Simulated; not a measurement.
# Al2Ru (Fddd), one atom moved along a line

Computed with DFT PBEsol, scalar-relativistic, plane waves, PAW. Settings: plane waves to 420 eV, k-mesh 10×10×10 (Γ-centred), Gaussian smearing 0.03 eV. No spin polarisation. Energies are free energies at this smearing, counted from the undisturbed cell; pressure is positive in compression.

Reference structure (relaxed at this level; it needn't be the usual structure):

```
Al Ru
1.0
     0.00000    3.98765    4.38508
     2.35057    0.00000    4.38508
     2.35057    3.98765    0.00000
Al Ru
4 2
Direct
  0.07895 0.42105 0.07895
  0.42105 0.07895 0.42105
  0.17105 0.82895 0.17105
  0.82895 0.17105 0.82895
  0.75000 0.75000 0.75000
  0.50000 0.50000 0.50000
```

Atom 1 (Al) is moved by x along the Cartesian unit vector (0.458, -0.245, -0.854); the cell and all other atoms stay fixed.

| x (Å) | ΔE (meV/cell) | force along x on the moved atoms (eV/Å) | pressure (GPa) | gap on the mesh (eV) |
| --- | --- | --- | --- | --- |
| -0.1000 | 52.1 | 1.04 | 0.2 | 0.10 |
| -0.0333 | ? | ? | 0.0 | 0.09 |
| 0.0000 | 0.0 | 0.00 | 0.0 | 0.08 |
| 0.0667 | 23.6 | -0.71 | 0.2 | 0.07 |

Problem. Give the withheld values.

Solution. ΔE (meV/cell) at x (Å) = -0.0333: 5.8; force along x on the moved atoms (eV/Å) at x (Å) = -0.0333: 0.35.

Cost: 4 of the runs behind this (PBEsol single point; inputs of 6 atoms) took 17 to 91 s of wall time each, on one thread of Arm Neoverse V2. Launch command: `dft run input.yaml --threads 1 --pin off --max-ram 2560MiB --backend cpu --events-out ev --progress --plain --runs-dir out`. The hosts were shared, and the program was a development build.
